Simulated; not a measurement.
SnSO4: do the settings matter for the field gradients?

Cell: a structure deposited in the COD, atoms as given.

```cif
data_SnSO4
_symmetry_space_group_name_H-M 'Pnma'
_symmetry_Int_Tables_number 62
_cell_length_a 8.7990
_cell_length_b 5.3190
_cell_length_c 7.1150
_cell_angle_alpha 90.000
_cell_angle_beta 90.000
_cell_angle_gamma 90.000
loop_
_atom_site_label
_atom_site_type_symbol
_atom_site_symmetry_multiplicity
_atom_site_Wyckoff_symbol
_atom_site_fract_x
_atom_site_fract_y
_atom_site_fract_z
Sn Sn 4 c 0.2080 0.2500 0.2220
S S 4 c 0.0690 0.2500 0.6940
O9 O 4 c 0.9170 0.2500 0.5970
O13 O 4 c 0.1940 0.2500 0.5500
O17 O 8 d 0.0880 0.0200 0.8190
```

One atom of each set is listed.

Reference run. Level of theory: DFT, PBE, plane waves and PAW, scalar-relativistic, 420 eV cutoff, Γ-centred 3×5×4 k-points, Fermi–Dirac smearing 0.02 eV.

Q: The input is changed as follows: `accuracy`: not typed → medium; `hamiltonian.dispersion`: not typed → d4. What happens to V_zz (10²¹ V/m²) and η?

A: 

```json
{"site": "Sn", "V_zz reference": "-10.59", "η reference": "0.15", "V_zz changed": "-10.59", "η changed": "0.15"}
{"site": "S", "V_zz reference": "-1.18", "η reference": "0.74", "V_zz changed": "-1.18", "η changed": "0.74"}
{"site": "O9", "V_zz reference": "14.41", "η reference": "0.02", "V_zz changed": "14.41", "η changed": "0.02"}
{"site": "O13", "V_zz reference": "13.92", "η reference": "0.10", "V_zz changed": "13.92", "η changed": "0.10"}
{"site": "O17", "V_zz reference": "13.62", "η reference": "0.26", "V_zz changed": "13.62", "η changed": "0.26"}
```

All printed values agree. The dispersion term itself leaves the density as it is. SCF iterations: 8 and 8. New warnings: dispersion switch in reach.

On the reference run: The largest force is 1.5 eV/Å, so the atoms aren't at the calculated equilibrium and relaxing them would move these values. Without spin–orbit coupling (the program notes it for Sn) the gradients can shift by some per cent, and by up to a factor of two, as the program warns.

Run times: of two timed runs behind this (inputs of 24 atoms), the shorter took 66 s of wall time and the longer 76 s, on one thread of Arm Neoverse V2. Launch command: `dft run input.yaml --threads 1 --pin off --max-ram 3072MiB --backend cpu --events-out ev --progress --plain --runs-dir out`. The hosts were shared, so the times are rough. The program was a development build.
